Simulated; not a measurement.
## ZnNi: computed properties

Method: DFT PBE, scalar-relativistic, plane waves, PAW.

Settings: cutoff 420 eV, Γ-centred mesh 16×16×14 on the computed 2-atom cell, Gaussian smearing of 0.10 eV; no spin polarisation.

The structure is relaxed at this level of theory with its symmetry kept. Whether it is the stable form of this composition wasn't checked.

It takes space group P4/mmm (No. 123, tetragonal). Conventional cell: a = 2.713 Å, b = 2.713 Å, c = 3.280 Å, α = 90.00°, β = 90.00°, γ = 90.00°. Zn (site symmetry 4/mmm) has 8 Ni at 2.52 Å and 4 Zn at 2.71 Å as nearest neighbours. Ni (site symmetry 4/mmm) is surrounded by 8 Zn at 2.52 Å and 4 Ni at 2.71 Å.

```
Volume per atom                                                   : 12.07 Å³
Formation energy from the elements' standard states (uncorrected) : -0.251 eV/atom
Kohn–Sham band gap                                                : none (metal)
Density of states at the Fermi level                              : 0.60 states/eV per cell
Löwdin character within 0.5 eV of the Fermi level                 : Ni 3d 60 %, Ni 4s 13 %, Zn 4s 8 %, unprojected 18 %
Bader charges (e)                                                 : Zn (1 in the cell) 0.21, Ni (1 in the cell) -0.21
```

A ferromagnetic start lost its moments in a first run, so spin was left out; other magnetic orders weren't tried.

Timing: 3 timed runs behind this needed 10 to 37 s of wall time each, on one thread (processor not recorded). Of these: PBE single point, 37 s. The program was a development build.
